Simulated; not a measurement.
CsSb (P2_12_12_1) by several functionals

All numbers come from a plane-wave code. Calculated for a static, non-magnetic cell.

Structure: CsSb (P2_12_12_1) from a database structure, at its r2SCAN minimum. Cs has 7 Sb at 3.84–4.43 Å; Cs has 5 Sb at 3.82–3.99 Å; Sb has 2 Sb at 2.87–2.89 Å and 7 Cs at 3.82–4.43 Å; Sb has 2 Sb at 2.87–2.89 Å and 5 Cs at 3.84–4.16 Å.

Space group P2_12_12_1 (No. 19). a = 7.450 Å, b = 7.723 Å, c = 13.441 Å, α = 90.00°, β = 90.00°, γ = 90.00°
```tsv
atom	site	symmetry	x	y	z
Cs	4a	1	0.5927	0.8946	0.5837
Cs	4a	1	0.8251	0.3361	0.7176
Sb	4a	1	0.5894	0.4339	0.4703
Sb	4a	1	0.6760	0.8231	0.8869
```

Relaxed lattice by functional, symmetry kept:
```
functional  k mesh  a (Å)  b (Å)   c (Å)  volume (Å³/atom)
       PBE   4×4×2  7.548  7.821  13.530             49.92
    r2SCAN   4×4×2  7.450  7.723  13.441             48.33
```

Band edges at fixed r2SCAN geometry:

| level | k mesh | gap (eV) | kind | edges | least direct gap (eV) |
| --- | --- | --- | --- | --- | --- |
| PBE+SOC | 4×4×2 | 0.54 | direct | Y–Γ (0.96) | 0.54 |
| r2SCAN | 4×4×2 | 0.81 | direct | Γ | 0.81 |
| HSE06 | 2×2×2 | 1.11 | direct | Γ | 1.11 |
| PBE0 | 2×2×2 | 1.77 | direct | Γ | 1.77 |

PBE+SOC: smearing of 0.02 eV; the others have fixed occupations.
Wave cutoffs: 420 eV, 500 eV (r2SCAN).
Points off the special ones are mesh points or PBE's searched band edges, reused at the other levels. PBE's own run along the path (0.58 eV) came before the search for the edges and missed one, so it isn't listed.

The HSE06 gap is direct at Γ: 1.11 eV.

All these functionals give a gap of the same kind, direct.

Only the levels marked +SOC include spin-orbit coupling.

The meshes of the hybrids are coarse, so their gaps aren't converged to the digits shown.

Run times: 7 timed runs behind this (inputs of 16 atoms) took 25 s to 3.7 min of wall time each (median 72 s), on one NVIDIA H100 GPU, with 2 threads of AMD EPYC 7R13 (Zen 3). Among them: r2SCAN single point, 25 s; PBE band structure, 37 s; PBE relaxation, 72 s; r2SCAN relaxation, 1.9 min; PBE0 single point, 3.5 min; HSE06 single point, 3.7 min. The times give a sense of scale, and aren't a controlled comparison. The hosts were shared with other jobs. The program was a development build.
